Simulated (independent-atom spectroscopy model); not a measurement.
Simulated without chemical shifts from Dirac-Slater cross sections, dipole angular factors and TPP-2M paths; analyser transmission is flat. The TPP-2M gap parameter is set to 0, which shortens the paths if the solid is an insulator. At this photon energy non-dipole terms are ignored and TPP-2M is extrapolated. Listed are full shells bound by more than 14 eV, with kinetic energy above 150 eV and area above 1 % of the strongest (a doublet is listed only if both partners pass the cuts on binding and kinetic energy, and then whole if its stronger partner passes 1 %); Auger lines and the 2s levels of N, O and F are left out, and shallow levels are bands in real solids. Conditions: photon energy 9251.7 eV, 54.7° between source and analyser; density 6.779 g/cm³.

Q: Every element of the compound shows at least one peak. Which elements are present, and in what ratio?

```
binding energy (eV)  relative intensity
               58.9                 1.6
               59.9                0.86
               89.9                 1.8
               92.6                 1.3
              101.0                 4.2
              141.2                 4.8
              146.2                 2.6
              178.6                 6.4
              192.0                 3.8
              204.7                 8.3
              253.5                 5.0
              778.1                11.4
              780.5                 9.0
              793.2                 6.2
              795.7                 6.6
              925.1                26.6
             1063.0                28.8
             1137.0                16.7
             1293.0                19.6
             1323.6                30.9
             1359.1                17.0
             1527.0                46.8
             5247.0               100.0
             5624.0                54.8
             5989.0                43.0
             7709.0                93.3
```

In this model the signal per atom, relative to the largest, is 0.467 for the peak at 7709.0, 1.00 for the peak at 5247.0, 0.234 for the peak at 1527.0.

A: BaCo₂As₂. Assignments: 58.9 Co 3p3/2, 59.9 Co 3p1/2, 89.9 Ba 4d5/2, 92.6 Ba 4d3/2, 101.0 Co 3s, 141.2 As 3p3/2, 146.2 As 3p1/2, 178.6 Ba 4p3/2, 192.0 Ba 4p1/2, 204.7 As 3s, 253.5 Ba 4s, 778.1 Co 2p3/2, 780.5 Ba 3d5/2, 793.2 Co 2p1/2, 795.7 Ba 3d3/2, 925.1 Co 2s, 1063.0 Ba 3p3/2, 1137.0 Ba 3p1/2, 1293.0 Ba 3s, 1323.6 As 2p3/2, 1359.1 As 2p1/2, 1527.0 As 2s, 5247.0 Ba 2p3/2, 5624.0 Ba 2p1/2, 5989.0 Ba 2s, 7709.0 Co 1s. Intensity over signal per atom gives Co 93.3/0.467 ≈ 200, Ba 100.0/1.00 ≈ 100, As 46.8/0.234 ≈ 200, in the ratio 2 : 1 : 2.
